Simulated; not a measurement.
Predict the output of the script below (the DFT code, driven from Python).

The script, `run_eos.py`:
```python
"""Equation of state of TiGa."""

import warnings

import dft as az
import numpy as np

VECTORS = np.array([
    [2.796, 0.0, 0.0],
    [0.0, 2.796, 0.0],
    [0.0, 0.0, 3.9529],
])
SITES = [
    ("Ti", [0.5, 0.5, 0.5]),
    ("Ga", [0.0, 0.0, 0.0]),
]


def build(cell):
    crystal = az.Crystal(lattice=az.Lattice.of(cell))
    for symbol, position in SITES:
        crystal = crystal.atom(symbol, position)
    return crystal


def main() -> None:
    warnings.simplefilter("ignore", az.DeckWarning)

    # scale the volume, keep shape and fractions
    volumes, energies = [], []
    for scale in np.linspace(0.88, 1.12, 7):
        cell = VECTORS * scale ** (1 / 3)
        base = (
            build(cell).calculation()
            .occupations("cold", width=0.15)
            .functional(az.Functional.PBE)
            .basis(500)
            .kpoints(8, 8, 6)
        )
        rep = base.run(threads=1, pin="off").report
        volumes.append(abs(np.linalg.det(cell)) / len(SITES))
        energies.append(rep["free_energy_ev"] / len(SITES))
        print(f"V = {volumes[-1]:8.4f} A^3/atom  F = {energies[-1]:.5f} eV/atom")

    # third-order Birch-Murnaghan: a cubic in V^(-2/3)
    x = np.array(volumes) ** (-2 / 3)
    poly = np.polynomial.Polynomial.fit(x, energies, 3).convert()
    roots = poly.deriv().roots()
    x0 = min((r.real for r in roots if abs(r.imag) < 1e-9 and poly.deriv(2)(r.real) > 0), key=lambda r: abs(r - x.mean()))
    v0 = x0 ** -1.5
    b0 = 4 / 9 * poly.deriv(2)(x0) * v0 ** (-7 / 3) * 160.21766
    b1 = 4 + 2 / 3 * x0 * poly.deriv(3)(x0) / poly.deriv(2)(x0)
    print(f"V0 = {v0:.4f} A^3/atom, B0 = {b0:.1f} GPa, dB/dP = {b1:.2f}")


if __name__ == "__main__":
    main()
```

`python run_eos.py` gives:
```text
V =  13.5970 A^3/atom  F = -3141.66993 eV/atom
V =  14.2150 A^3/atom  F = -3141.74337 eV/atom
V =  14.8331 A^3/atom  F = -3141.78705 eV/atom
V =  15.4511 A^3/atom  F = -3141.80676 eV/atom
V =  16.0692 A^3/atom  F = -3141.80670 eV/atom
V =  16.6872 A^3/atom  F = -3141.79061 eV/atom
V =  17.3053 A^3/atom  F = -3141.76156 eV/atom
V0 = 15.7543 A^3/atom, B0 = 116.9 GPa, dB/dP = 4.18
```

A third-order Birch-Murnaghan fit through the 7 points has its minimum at 15.75 Å³ an atom, 2.0 % above the typed cell, with a bulk modulus of 117 GPa. From that minimum the energy rises by 139.0 meV an atom on the compressed side and 47.3 meV on the expanded side.

Caveats:
- Total energies depend on the potentials; only differences at equal settings carry meaning.
- The run is spin-unpolarised.
- Shape and fractional positions are held along the curve, so the bulk modulus is an upper value where they are free to relax.
- For a metal this k-point mesh is coarse: on a finer one energies can move by several to tens of meV an atom and pressures by half a GPa or more, differences at one mesh by less.
- This cell is a computed structure, which may not be the phase found in nature.
- Cost: of the order of 14 core-seconds.

(Lines on the test bed's own set-up are left out of the output.)
